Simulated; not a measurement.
The system is Sr2CuO3.

```xyz
6
Lattice="-1.7425 1.9560 6.3440 1.7425 -1.9560 6.3440 1.7425 1.9560 -6.3440" Properties=species:S:1:pos:R:3 pbc="T T T"
Sr    0.0000    1.9560    4.4713
Sr    1.7425    0.0000    1.8727
Cu    0.0000    1.9560    0.0000
O     0.0000    0.0000    0.0000
O     0.0000    1.9560    1.9540
O     1.7425    0.0000    4.3900
```

| Item | Value |
| --- | --- |
| Program | unnamed code |
| Task | relaxation of cell and atoms |
| Functional | BLYP |
| Dispersion | D4 |
| Potentials or basis | built-in PAW |
| Cutoff | 420 eV (not typed: the program's choice for these potentials) |
| k mesh | 10 × 10 × 10 |
| Occupations | fermi-dirac, width 0.05 eV |
| Spin | no spin polarisation |

At the start: volume 14.41 Å³/atom.

Q: How do energy, volume and symmetry change on relaxing?

A: It ends after 8 steps and the volume is 14.77 Å³/atom (+2.4 %); space group Immm (No. 71, to 0.05 Å).

Step by step:
| step | energy change (eV) | largest force (eV/Å) | volume (Å³) |
| --- | --- | --- | --- |
| 1 | 0.0000 | 0.3057 | 86.49 |
| 2 | 0.0005 | 0.2495 | 89.20 |
| 3 | -0.0174 | 0.0620 | 88.70 |
| 4 | -0.0184 | 0.0281 | 88.55 |
| 5 | -0.0189 | 0.0053 | 88.49 |
| 6 | -0.0265 | 0.0050 | 88.49 |
| 7 | -0.0262 | 0.0018 | 88.61 |
| 8 | -0.0266 | 0.0018 | 88.61 |

Final structure:
```xyz
6
Lattice="-1.7577 1.9859 6.3460 1.7577 -1.9859 6.3460 1.7577 1.9859 -6.3460" Properties=species:S:1:pos:R:3 pbc="T T T"
Sr    0.0000    1.9859    4.4747
Sr    1.7577    0.0000    1.8713
Cu    0.0000    1.9859    0.0000
O     0.0000    0.0000    0.0000
O     0.0000    1.9859    1.9729
O     1.7577    0.0000    4.3731
```

Caveat: the plane-wave basis is chosen anew once the cell has moved, so the energies of steps on either side of that aren't comparable; the pressure holds a Pulay correction of +0.5 GPa for the finite cutoff; the run has no spin polarisation; the PAW data sets come from PBE, with cores solved anew for the run's functional, which leaves a small shift of forces and pressure.

The BLYP+D4 cell relaxation behind this (6 atoms in its input) took 50 s on 2 threads of Intel Xeon 6975P-C (Granite Rapids), with a peak memory of 0.69 GiB. Launch command: `dft run input.yaml --threads 2 --pin off --max-ram 5632MiB --backend cpu --events-out ev --progress --plain --runs-dir out`. The host was shared, so the time is rough. The program was a development build.
